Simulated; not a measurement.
A relaxation computed with an electronic-structure code, from input to last step.

```yaml
crystal:
  lattice:
    - [4.9149661767, 0.0, 0.0]
    - [-2.4574830884, 4.2564855678, 0.0]
    - [0.0, 0.0, 5.43130114]
  atoms:
    - { symbol: Si, position: [0.53108859, 0.53108859, 0.0] }
    - { symbol: Si, position: [0.0, 0.46891141, 0.66666667] }
    - { symbol: Si, position: [0.46891141, 0.0, 0.33333333] }
    - { symbol: O, position: [0.26922311, 0.41339429, 0.78489098] }
    - { symbol: O, position: [0.58660571, 0.85582882, 0.11822431] }
    - { symbol: O, position: [0.14417118, 0.73077689, 0.45155765] }
    - { symbol: O, position: [0.41339429, 0.26922311, 0.21510902] }
    - { symbol: O, position: [0.73077689, 0.14417118, 0.54844235] }
    - { symbol: O, position: [0.85582882, 0.58660571, 0.88177569] }
basis:
  ecutwfc: 420
kpoints:
  mp_grid: { grid: [6, 6, 4] }
hamiltonian:
  xc: pbe
scf:
  occupations: { method: gaussian, width: 0.1 }
  lower_state_search: "off"
output:
  forces: true
  stress: true
  eigenvalues: true
relax:
  adjacent_minimum: "off"
  f_tol: 0.04
  max_steps: 70
  cell: { stress_tol: 0.4 }
```

```bash
dft run input.yaml --threads 1 --pin off --max-ram 2560MiB --backend cpu --events-out ev --progress --plain --runs-dir out
```

Level of theory: DFT PBE, scalar-relativistic, plane waves, PAW.

Of 4 frames 4 are shown, positions in Å and forces in eV/Å; the SCF threshold varies from step to step. Steps run on the plane waves of an earlier cell, with a Pulay correction in the pressure. The basis is chosen afresh for the last frame, the zero of the energies, and at times for earlier ones too; energy and pressure step there, also at an unchanged geometry.

```xyz
9
Lattice="4.9150 0.0000 0.0000 -2.4575 4.2565 0.0000 0.0000 0.0000 5.4313" Properties=species:S:1:pos:R:3:forces:R:3 pbc="T T T" step=1 free_energy_over_end_meV_per_atom=6.69 pressure_GPa=5.51
Si    1.3051    2.2606    0.0000   -0.0106   -0.0184    0.0000
Si   -1.1523    1.9959    3.6209   -0.0106    0.0184    0.0000
Si    2.3047    0.0000    1.8104    0.0212    0.0000    0.0000
O     0.3073    1.7596    4.2630    0.1022   -0.2266   -0.1387
O     0.7800    3.6428    0.6421    0.1452    0.2018   -0.1387
O    -1.0873    3.1105    2.4525   -0.2473    0.0248   -0.1387
O     1.3702    1.1459    1.1683   -0.2473   -0.0248    0.1387
O     3.2374    0.6137    2.9788    0.1452   -0.2018    0.1387
O     2.7648    2.4969    4.7892    0.1022    0.2266    0.1387
9
Lattice="4.9424 0.0000 0.0000 -2.4712 4.2802 0.0000 0.0000 0.0000 5.4553" Properties=species:S:1:pos:R:3:forces:R:3 pbc="T T T" step=2 free_energy_over_end_meV_per_atom=2.88 pressure_GPa=2.76
Si    1.3104    2.2697    0.0000   -0.0111   -0.0193    0.0000
Si   -1.1608    2.0105    3.6369   -0.0111    0.0193    0.0000
Si    2.3216    0.0000    1.8184    0.0222    0.0000    0.0000
O     0.3038    1.7710    4.2839    0.0434   -0.1278   -0.0509
O     0.7856    3.6579    0.6470    0.0890    0.1015   -0.0509
O    -1.0894    3.1316    2.4654   -0.1324    0.0263   -0.0509
O     1.3818    1.1486    1.1714   -0.1324   -0.0263    0.0509
O     3.2568    0.6224    2.9899    0.0890   -0.1015    0.0509
O     2.7750    2.5093    4.8083    0.0434    0.1278    0.0509
9
Lattice="4.9739 0.0000 0.0000 -2.4869 4.3075 0.0000 0.0000 0.0000 5.4796" Properties=species:S:1:pos:R:3:forces:R:3 pbc="T T T" step=3 free_energy_over_end_meV_per_atom=1.92 pressure_GPa=-0.01
Si    1.3157    2.2788    0.0000   -0.0035   -0.0060    0.0000
Si   -1.1713    2.0287    3.6531   -0.0035    0.0060    0.0000
Si    2.3426    0.0000    1.8265    0.0069    0.0000    0.0000
O     0.2979    1.7837    4.3064   -0.0159   -0.0247    0.0363
O     0.7933    3.6737    0.6533    0.0293   -0.0014    0.0363
O    -1.0912    3.1577    2.4799   -0.0134    0.0261    0.0363
O     1.3957    1.1498    1.1732   -0.0134   -0.0261   -0.0363
O     3.2802    0.6338    2.9997    0.0293    0.0014   -0.0363
O     2.7848    2.5239    4.8263   -0.0159    0.0247   -0.0363
9
Lattice="4.9739 0.0000 0.0000 -2.4869 4.3075 0.0000 0.0000 0.0000 5.4796" Properties=species:S:1:pos:R:3:forces:R:3 pbc="T T T" step=4 free_energy_over_end_meV_per_atom=0.00 pressure_GPa=0.25
Si    1.3157    2.2788    0.0000   -0.0036   -0.0062    0.0000
Si   -1.1713    2.0287    3.6531   -0.0036    0.0062    0.0000
Si    2.3426    0.0000    1.8265    0.0071    0.0000    0.0000
O     0.2979    1.7837    4.3064   -0.0157   -0.0244    0.0364
O     0.7933    3.6737    0.6533    0.0290   -0.0014    0.0364
O    -1.0912    3.1577    2.4799   -0.0133    0.0258    0.0364
O     1.3957    1.1498    1.1732   -0.0133   -0.0258   -0.0364
O     3.2802    0.6338    2.9997    0.0290    0.0014   -0.0364
O     2.7848    2.5239    4.8263   -0.0157    0.0244   -0.0364
```

The run took 16 s on 1 thread of Intel(R) Xeon(R) 6975P-C (Granite Rapids) (shared host), peak memory 0.42 GiB.

The k mesh is coarse.